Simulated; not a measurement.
## EuAl2Si2

The computed numbers are results of PBE, scalar-relativistic (collinear spin) in a plane-wave PAW code at 420 eV, 8×8×4 k-mesh, Gaussian smearing of 0.05 eV; PAW files: the program's generated set soft_2.

```yaml
crystal:
  lattice:
    - [4.19483, 0.00000, 0.00000]
    - [-2.09742, 3.63283, 0.00000]
    - [0.00000, 0.00000, 7.01038]
  atoms:
    - { symbol: Eu, position: [0.00000, 0.00000, 0.00000] }
    - { symbol: Al, position: [0.33333, 0.66667, 0.63369] }
    - { symbol: Al, position: [0.66667, 0.33333, 0.36631] }
    - { symbol: Si, position: [0.33333, 0.66667, 0.26514] }
    - { symbol: Si, position: [0.66667, 0.33333, 0.73486] }
```

The chain of runs began from a measured cell (COD), expanded in volume.

Magnetic state: ferromagnetic, site spin moments Eu 6.67 μB.

Cell and atoms are those of this level's equilibrium.

The cell has space group P-3m1 (read at 0.01 Å). In it the stress is -0.03, -0.03, -0.04, 0.00, 0.00, 0.00 GPa and the largest force component 0.004 eV/Å. Each change below starts from this cell, without further relaxation. Stress is in GPa, positive in compression, in the order xx, yy, zz, yz, xz, xy; energies are counted from the cell above and are free energies with the smearing's entropy, which match forces and stress in a metal.

Q: What happens when atom 4 (Si) is moved by 0.02 Å along x?

A: The energy changes by 1.6 meV per cell, and the force on it along the shift is -0.159 eV/Å (−F/u = 7.97 eV/Å²). Stress: -0.02, -0.02, -0.03, 0.00, 0.04, -0.11.
```tsv
atom	Fx (eV/Å)	Fy	Fz
Eu1	0.036	0.000	-0.001
Al2	-0.001	0.000	0.001
Al3	0.122	-0.003	0.001
Si4	-0.159	0.002	0.003
Si5	0.002	0.000	-0.004
```
In a harmonic crystal the energy would rise by −½F·u = ½ × 7.97 × 0.02² eV = 1.6 meV, which matches.

Q: What happens when atom 2 (Al) is moved by 0.12 Å along z?

A: The energy changes by 36.7 meV per cell, and the force on it along the shift is -0.570 eV/Å (−F/u = 4.75 eV/Å²). Stress: 0.40, 0.40, -0.90, 0.00, 0.00, 0.00.
```tsv
atom	Fx (eV/Å)	Fy	Fz
Eu1	0.000	0.000	0.200
Al2	0.000	0.000	-0.570
Al3	0.000	0.000	-0.004
Si4	0.000	0.000	0.265
Si5	0.000	0.000	0.110
```
In a harmonic crystal the energy would rise by −½F·u = ½ × 4.75 × 0.12² eV = 34.2 meV, close to the run's value; the rest is anharmonic or numerical.

Q: What stress follows from an engineering strain of 3 % in zz, atoms carried along?

A: -0.85, -0.85, -3.48, 0.00, 0.00, 0.00 GPa; the energy changes by 36.6 meV per cell. Spin moments: Eu 6.70 μB.
```tsv
atom	Fx (eV/Å)	Fy	Fz
Eu1	0.000	0.000	0.000
Al2	0.000	0.000	-0.136
Al3	0.000	0.000	0.136
Si4	0.000	0.000	0.204
Si5	0.000	0.000	-0.204
```
The change of the stress over the strain gives a clamped-atom stiffness of about 115 GPa for this component, a secant value that lies under the elastic constant in tension and over it in compression, by several per cent for each per cent of strain.
In a harmonic crystal the energy would rise by V(½Cε² − σ₀ε), with σ₀ the stress of the unstrained cell, = 35.1 meV, close to the run's value; the rest has the sign of the anharmonic part, which a secant stiffness overstates.

Q: What stress follows from an engineering strain of 2 % in yy, atoms carried along?

A: -0.63, -2.74, -0.60, -0.30, 0.00, 0.00 GPa; the energy changes by 18.9 meV per cell.
```
atom  Fx (eV/Å)      Fy      Fz
 Eu1      0.000   0.000   0.000
 Al2      0.000   0.074   0.038
 Al3      0.000  -0.074  -0.038
 Si4      0.000   0.059   0.031
 Si5      0.000  -0.059  -0.031
```
The change of the stress over the strain gives a clamped-atom stiffness of about 136 GPa for this component, a secant value that lies under the elastic constant in tension and over it in compression, by several per cent for each per cent of strain.
In a harmonic crystal the energy would rise by V(½Cε² − σ₀ε), with σ₀ the stress of the unstrained cell, = 18.4 meV, which matches.

Q: All atoms and the cell are disturbed at random:
```
CELL_PARAMETERS angstrom
4.20745 -0.03807 -0.00031
-2.13669 3.67775 -0.01542
-0.00052 -0.03005 6.96455
ATOMIC_POSITIONS crystal
Eu 0.98997 0.03518 0.00722
Al 0.33394 0.67730 0.60797
Al 0.66658 0.26983 0.34387
Si 0.30603 0.68168 0.28418
Si 0.70349 0.33601 0.75675
```
Give the energy change, the stress and the forces.

A: 1358.3 meV per cell; stress 0.05, 6.48, 5.81, 1.00, 0.23, 2.69 GPa. Spin moments: Eu 6.59 μB.
```
atom  Fx (eV/Å)      Fy      Fz
 Eu1      0.874  -0.686  -0.262
 Al2      0.723  -0.126   2.953
 Al3     -1.235   2.795   1.405
 Si4      0.883  -2.300  -2.830
 Si5     -1.245   0.318  -1.266
```

Q: All atoms and the cell are disturbed at random:
```xyz
5
Lattice="4.2427 -0.0087 -0.0141 -2.1289 3.5773 0.0374 -0.0236 0.0584 7.0391" Properties=species:S:1:pos:R:3 pbc="T T T"
Eu    0.0253    0.0059    0.0097
Al   -0.0022    2.4145    4.4706
Al    2.0896    1.1759    2.5736
Si   -0.0313    2.4155    1.8766
Si    2.0990    1.2424    5.1940
```
Give the energy change, the stress and the forces.

A: 37.2 meV per cell; stress -1.22, 1.95, -0.60, -0.17, 0.46, -0.07 GPa.
```tsv
atom	Fx (eV/Å)	Fy	Fz
Eu1	-0.155	0.025	-0.078
Al2	-0.136	0.021	0.040
Al3	0.035	0.452	0.149
Si4	0.092	-0.457	0.079
Si5	0.164	-0.041	-0.190
```

Without a U the 4f levels of Eu lie too near the Fermi level, so their share of the states there, and what hangs on it, is overstated. No spin–orbit coupling, a notable omission for heavy elements. The run wasn't fully tested for a lower electronic state. Site moments are of spin, integrated over atomic spheres.

Cost: 7 timed runs behind this (inputs of 5 atoms) took 5.2 to 28 s of wall time each (median 19 s), on 4 threads of Arm Neoverse V2. Launch command: `dft run input.yaml --threads 4 --pin off --max-ram 7168MiB --backend cpu --events-out ev --progress --plain --runs-dir out`. The hosts were shared with other jobs. The program was a development build.
